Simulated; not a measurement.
# InBi: computed properties

Computed with DFT PBE, scalar-relativistic, plane waves, PAW.

Plane waves to 420 eV, a k mesh through Γ of 8×8×10 on the computed 4-atom cell and Gaussian smearing (0.10 eV); no spin polarisation.

The structure is relaxed at this level of theory with its symmetry kept. Whether it is the stable form of this composition wasn't checked.

```cif
data_structure
_symmetry_space_group_name_H-M 'P4/nmm:1'
_symmetry_Int_Tables_number 129
_cell_length_a 4.9688
_cell_length_b 4.9688
_cell_length_c 5.0532
_cell_angle_alpha 90.000
_cell_angle_beta 90.000
_cell_angle_gamma 90.000
_cell_volume 124.76
loop_
_atom_site_label
_atom_site_type_symbol
_atom_site_symmetry_multiplicity
_atom_site_Wyckoff_symbol
_atom_site_fract_x
_atom_site_fract_y
_atom_site_fract_z
_atom_site_occupancy
In1 In 2 a 0.00000 0.00000 0.00000 1
Bi1 Bi 2 c 0.00000 0.50000 0.39120 1
```

```
Space group                                                       : P4/nmm (No. 129)
Volume per atom                                                   : 210.5 bohr³
Formation energy from the elements' standard states (uncorrected) : -0.006 eV/atom
Kohn–Sham band gap                                                : none (metal)
Density of states at the Fermi level                              : 0.52 states/eV per cell
Löwdin character within 0.5 eV of the Fermi level                 : Bi 6p 57 %, In 5p 26 %, In 5s 12 %
Bader charges (e)                                                 : In (2 in the cell) 0.19, Bi (2 in the cell) -0.19
```

Spin-orbit coupling is left out, which matters for the bands of heavy elements.

Cost: 3 timed runs behind this took 23 s to 1.8 min of wall time each, on one thread of Arm Neoverse V2 (where recorded). Of these: PBE single point, 1.8 min. Launch command of the longest: `dft run input.yaml --threads 1 --pin off --max-ram 2560MiB --backend cpu --events-out ev --progress --plain --runs-dir out`. Some hosts were shared, so the times are rough. The program was a development build.
